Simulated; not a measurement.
## SrCd and the effect of the functional

The cell as given:

```
CELL_PARAMETERS angstrom
4.00300 0.00000 0.00000
0.00000 4.00300 0.00000
0.00000 0.00000 4.00300
ATOMIC_POSITIONS crystal
Cd 0.00000 0.00000 0.00000
Sr 0.50000 0.50000 0.50000
```

Kept alike: task relaxation of cell and atoms; k mesh 7 × 7 × 7; occupations fermi-dirac, width 0.05 eV; no spin polarisation. Program: an electronic-structure code, all-electron LAPW, scalar-relativistic. The mesh is that of the run's cell of 2 atoms. No spin-orbit coupling.

| run | volume (Å³/atom) |
| --- | --- |
| A | 31.747 |
| B | 29.998 |
| C | 35.727 |

The relaxations keep at least the cell's symmetry (Pm-3m). For a metal such a mesh leaves the last digits unconverged. Relaxations stop with a little pressure left, so the last digits of a volume or edge aren't settled.

Task: The runs differ in the functional alone: BLYP; LDA; PBEsol. Which run is which?

Result: Run A is PBEsol; run B is LDA; run C is BLYP. The volume runs from 29.998 (LDA) to 35.727 Å³/atom (BLYP).

Wall times with 2 atoms in the input: PBEsol cell relaxation, 14 s; LDA cell relaxation, 18 s; BLYP cell relaxation, 19 s. They ran on one thread of Arm Neoverse V1. The times give a sense of scale, and aren't a controlled comparison. The hosts were shared, so the times are rough. The program was a development build.
